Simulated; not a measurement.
**One atom moved over a plane in SrCd**

All numbers below come from an electronic-structure code, DFT PBEsol, scalar-relativistic, plane waves, PAW. The runs took a 420 eV cutoff, a Γ-centred 12×12×12 mesh and Gaussian smearing (0.15 eV). No spin polarisation. Energies are free energies at this smearing, counted from the undisturbed cell; pressure is positive in compression.

Reference structure (as given, not relaxed at this level; it stands at -0.5 GPa, and it needn't be the usual structure):

```
Sr Cd
1.0
     4.00300    0.00000    0.00000
     0.00000    4.00300    0.00000
     0.00000    0.00000    4.00300
Sr Cd
1 1
Cartesian
  2.0015 2.0015 2.0015
  0.0000 0.0000 0.0000
```

Atom 2 (Cd) is moved by p along (0.707, 0.707, 0.000) and q along (0.000, 0.000, 1.000) (Å), all else fixed. Points are written (p, q).

Energy above the undisturbed cell in eV/cell (a dash: not computed):

| p \ q | -0.600 | -0.300 | 0.000 | 0.300 | 0.600 |
| --- | --- | --- | --- | --- | --- |
| -0.600 | 1.00 | ? | 0.40 | ? | 1.00 |
| -0.300 | 0.49 | 0.19 | 0.09 | 0.19 | 0.49 |
| 0.000 | 0.34 | ? | 0.00 | ? | 0.34 |
| 0.300 | 0.49 | 0.19 | 0.09 | 0.19 | 0.49 |
| 0.600 | 1.00 | ? | 0.40 | ? | 1.00 |

Fill in the withheld energies.

(-0.600, -0.300): 0.55; (-0.600, 0.300): 0.55; (0.000, -0.300): 0.09; (0.000, 0.300): 0.09; (0.600, -0.300): 0.55; (0.600, 0.300): 0.55.

Time and hardware: 9 of the runs behind this (PBEsol single point; inputs of 2 atoms) took 7.2 to 87 s of wall time each (median 38 s), on one thread of Arm Neoverse V1. Launch command: `dft run input.yaml --threads 1 --pin off --max-ram 2560MiB --backend cpu --events-out ev --progress --plain --runs-dir out`. The hosts were shared, so the times are rough. The program was a development build.
